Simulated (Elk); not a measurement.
ScBi: near-edge spectrum at the Sc L2,3 edge

```
Sc Bi
1.0
     0.00000    3.01210    3.01210
     3.01210    0.00000    3.01210
     3.01210    3.01210    0.00000
Sc Bi
1 1
Cartesian
  3.0121 3.0121 3.0121
  0.0000 0.0000 0.0000
```

Atoms are numbered in the order listed.

Structure from Materials Project entry mp-570632 (possibly hypothetical), not relaxed further.

All numbers below come from DFT, PBE, all-electron APW+lo, Dirac cores, scalar-relativistic bands with second-variational spin-orbit coupling in Elk 11.2.3 with local patches.

Sampling and basis: a Γ-centred 10×10×10 k mesh, Fermi–Dirac smearing of 0.272 eV, R·Kmax = 8 on the mean sphere radius, lmax = 10, no spin polarisation; no run of a second program bears this one out, and levels, gaps and moments can depend on Elk's basis and start; Elk's second-variational spin–orbit coupling lacks p1/2 local orbitals, so p splittings of heavy atoms come out low, by 10 to 20 %.

The Sc 2p shell is put among the bands by a local orbital, and Im ε is summed over dipole transitions between independent particles: no core hole and no many-body shifts, Lorentzian width 0.27 eV, then smoothed by a Gaussian of σ = 0.45 eV. The mean is that of the xx, yy and zz components. Energies count from the threshold (the core level to the lowest empty state), 382 eV on the Kohn–Sham scale; measured edges lie higher. Transitions from the deeper spin–orbit partner start 4.6 eV higher, and overlap the range shown. Heights depend on the basis, and the smearing of the occupations adds weight just under the threshold. Peak positions grow less certain, by 1 to 2 eV, past some 12 eV over an onset, and fine ripples come from the finite k mesh.

Intensity scaled to 100 at the maximum of the mean:

| E − threshold (eV) | mean |
| --- | --- |
| -1.4 | 3 |
| -0.6 | 6 |
| 0.2 | 20 |
| 1.0 | 62 |
| 1.8 | 100 |
| 2.6 | 69 |
| 3.4 | 35 |
| 4.2 | 21 |
| 5.0 | 24 |
| 5.8 | 44 |
| 6.6 | 58 |
| 7.4 | 43 |
| 8.2 | 26 |
| 9.0 | 20 |
| 9.8 | 18 |
| 10.6 | 17 |
| 11.3 | 19 |
| 12.1 | 18 |
| 12.9 | 16 |
| 13.7 | 13 |
| 14.5 | 13 |
| 15.3 | 12 |
| 16.1 | 13 |
| 16.9 | 14 |
| 17.7 | 15 |

Question: List the distinct peaks of the mean spectrum (prominence of 5 units or more within this range), on the full energy grid.

Answer: 1.8 eV (100), 6.4 eV (58).

The Elk run behind this (2 atoms in its input) took 7 min of wall time on one thread (processor not recorded).
